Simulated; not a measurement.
GeAs, DFT, PBEsol, all-electron LAPW, scalar-relativistic, run on 1 thread of AMD EPYC 7R43 64-Core Processor (Zen 3) on a shared host.

The geometry is COD entry 1528444, unchecked; take it as a test cell.

Command: `dft run input.yaml --threads 1 --pin off --max-ram 2048MiB --backend cpu --events-out ev --progress --plain --runs-dir out`

```yaml
crystal:
  lattice:
    - [-1.8575, 1.8575, 2.916]
    - [1.8575, -1.8575, 2.916]
    - [1.8575, 1.8575, -2.916]
  atoms:
    - { symbol: Ge, position: [0.0, 0.0, 0.0] }
    - { symbol: As, position: [0.414, 0.414, 0.0] }
kpoints:
  mp_grid: { grid: [14, 14, 14] }
  band_path:
    path:
      - [0.0, 0.0, 0.0]
      - [0.0, 0.0, 0.5]
      - [0.25, 0.25, 0.25]
      - [0.0, 0.5, 0.0]
      - [0.0, 0.0, 0.0]
      - [0.5, 0.5, -0.5]
      - [0.3514431238, 0.6485568762, -0.3514431238]
      - [-0.3514431238, 0.3514431238, 0.3514431238]
      - [0.0, 0.0, 0.0]
    npoints: 5
scf:
  occupations: { method: fermi_dirac, width: 0.05 }
hamiltonian:
  xc: pbesol
  pseudopotentials: { kind: all_electron, lapw: { basis_error: 0.0005 } }
output:
  forces: true
  stress: true
  eigenvalues: true
```

How large is the problem that the program sets up?

244 irreducible k-points, 569 plane waves at Γ, 27 bands.

Estimate the wall time and the peak memory.

2.7 min of wall time for 9 SCF iterations, with a peak of 0.83 GiB. Times on shared machines scatter by tens of per cent.

And the same cell and mesh by frozen-core PAW, asked for forces, stress, eigenvalues, efg and the same band path, on the same hardware?

23 s, peak memory 0.55 GiB.
